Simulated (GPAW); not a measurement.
TlCl:

```
Tl Cl
1.0
     0.00000    3.21955    3.21955
     3.21955    0.00000    3.21955
     3.21955    3.21955    0.00000
Tl Cl
1 1
Direct
  0.00000 0.00000 0.00000
  0.50000 0.50000 0.50000
```

The cell comes from a database or a generator and needn't be the stable form of this composition.

```yaml
Program: GPAW 26.7.0
Task: single point
Functional: PBE
Potentials_or_basis: GPAW PAW data sets (gpaw-data 1.2.1)
Cutoff: 600 eV
Basis: pw
k_mesh: 7 × 7 × 7
Occupations: fermi-dirac, width 0.05 eV
Spin: no spin polarisation
```

On this cell: pressure 0.7 GPa; largest force zero by symmetry; band gap on the k mesh 2.67 eV, direct.

The same run follows on a disturbed copy (atoms moved at random, drawn with an rms of 0.05 Å):

```
Tl Cl
1.0
     0.00000    3.21955    3.21955
     3.21955    0.00000    3.21955
     3.21955    3.21955    0.00000
Tl Cl
1 1
Direct
  0.99867 0.00773 0.98761
  0.50642 0.50327 0.49415
```

**Question.** What changes?

**Answer.** The energy moves by +0.3 meV/atom; pressure 0.8 GPa; largest force 0.027 eV/Å; band gap on the k mesh 2.68 eV, direct.

Forces in eV/Å, atoms in the order of the input:
```
Tl   0.004  0.026  0.006
Cl  -0.004 -0.026 -0.006
```

Caveats: spin-orbit coupling is left out, which as a rule narrows the gap of such compounds by several tenths of an eV; an odd mesh through Γ misses points on the zone boundary, where band edges often lie.

Of two timed runs behind this (PBE single point; inputs of 2 atoms), the shorter took 15 s of wall time and the longer 1.9 min, on one thread of Arm Neoverse V2. The hosts were shared, so the times are rough.
